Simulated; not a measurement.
**BaMg₂Sb₂: the gap from level to level**

A database entry relaxed whole under r2SCAN at zero pressure (P-3m1, No. 164):

```
CELL_PARAMETERS angstrom
4.79204 0.00000 0.00000
-2.39602 4.15002 0.00000
0.00000 0.00000 8.19253
ATOMIC_POSITIONS crystal
Ba 0.00000 0.00000 0.00000
Mg 0.33333 0.66667 0.62325
Mg 0.66667 0.33333 0.37675
Sb 0.33333 0.66667 0.26930
Sb 0.66667 0.33333 0.73070
```

Its volume is 32.59 Å³ an atom, +2.1 % against the entry's 31.92, a cell as deposited in COD (1977).

Single points on this cell with plane-wave PAW DFT (r2SCAN 500 eV, hybrids 420 eV; fermi-dirac occupations of width 0.020 eV; no moments): r2SCAN on a 6×6×4 Γ-centred mesh; r2SCAN with spin-orbit coupling on a 6×6×4 Γ-centred mesh; HSE06 on a 6×6×4 Γ-centred mesh; PBE0 on a 6×6×4 Γ-centred mesh.

**Question.** What does each level give for gap and charges?

**Answer.** The runs give:

```tsv
level	gap (eV), or kind	pressure (GPa)	Bader charge of Ba (e)	Bader charge of Mg (e)	Bader charge of Sb (e)
r2SCAN	1.20	0.0	+1.34	+1.55	-2.22
r2SCAN with spin-orbit coupling	1.00	0.0	+1.34	+1.55	-2.22
HSE06	1.37	-0.2	+1.33	+1.52	-2.19
PBE0	1.98	-0.2	+1.34	+1.52	-2.19
```

Under r2SCAN the gap is 1.20 eV, over mesh and band path. HSE06 moves it by +0.17 eV and PBE0 by +0.78 eV; PBE0 keeps its exact exchange at long range, which widens the gap over HSE06's by 0.61 eV on their common mesh. Spin-orbit coupling moves the r2SCAN gap by -0.20 eV, which the hybrid values lack.

Caveats: the relaxation kept the start's symmetry; HSE06 is read on its mesh and at the zone's corners, PBE0 on its mesh alone; hybrid pressures are good to a few tenths of a GPa; pressure is positive in compression.

Cost: 5 timed runs behind this (inputs of 5 atoms) took 31 s to 6.6 min of wall time each (median 2.4 min), on 2 threads of Intel Xeon Platinum 8488C (Sapphire Rapids). Launch command: `dft run input.yaml --threads 2 --pin off --max-ram 5632MiB --backend cpu --events-out ev --progress --plain --runs-dir out`. The hosts were shared, and the program was a development build.
